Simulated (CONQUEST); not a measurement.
# Bi2Pd (Urvantsevite) under changes of volume

One of the cells (24.458 Å³/atom); the others are scaled copies at fixed shape and fractional positions:

```xyz
6
Lattice="3.3620 0.0000 0.0000 0.0000 3.3620 0.0000 0.0000 0.0000 12.9830" Properties=species:S:1:pos:R:3 pbc="T T T"
Bi    0.0000    0.0000    8.2702
Bi    1.6810    1.6810    1.7787
Bi    0.0000    0.0000    4.7128
Bi    1.6810    1.6810   11.2043
Pd    0.0000    0.0000    0.0000
Pd    1.6810    1.6810    6.4915
```

| Property | Result |
| --- | --- |
| Program | CONQUEST 1.3 |
| Functional | PBE |
| Potentials or basis | PseudoDojo NC PBE, DZP, grid of 32 × 32 × 128 points |
| k mesh | 8 × 8 × 2 |
| Occupations | fermi-dirac, width 0.05 eV |
| Spin | no spin polarisation |

```csv
volume (Å³/atom),energy over the lowest point (meV/atom),pressure (GPa),largest force (eV/Å)
22.990,95.63,12.0,0.632
23.480,63.68,9.1,0.480
23.969,39.17,7.1,0.318
24.458,20.65,5.0,0.169
24.947,?,?,?
25.436,1.84,1.3,0.068
25.925,0.00,0.0,0.155
```

Task: What does the run at 24.947 Å³/atom give?

Result: Energy over the lowest point 8.35 meV/atom; pressure 3.1 GPa; largest force 0.043 eV/Å.

Worked out: A Birch-Murnaghan fit of order 3 (a polynomial in V^(-2/3)) to the other rows has its minimum at 25.86 Å³/atom with B0 = V·E''(V) = 81 GPa and B' = 3.5 at fixed shape and positions, which overstates the stiffness. It gives 8.54 meV/atom at 24.947 Å³/atom, against the run's 8.35, and -dE/dV = 3.1 GPa, against 3.1.

Energies are extrapolated to zero smearing.

Caveats: the basis of atomic orbitals isn't converged, which shifts pressures, moduli and gaps.

Time and hardware: 7 timed runs behind this (PBE equation of state) took 1.7 to 2.4 min of wall time each (median 1.8 min), on one thread of Intel Xeon Platinum 8488C (Sapphire Rapids). Launch command: `OMP_NUM_THREADS=1 Conquest`. The hosts were shared with other jobs.
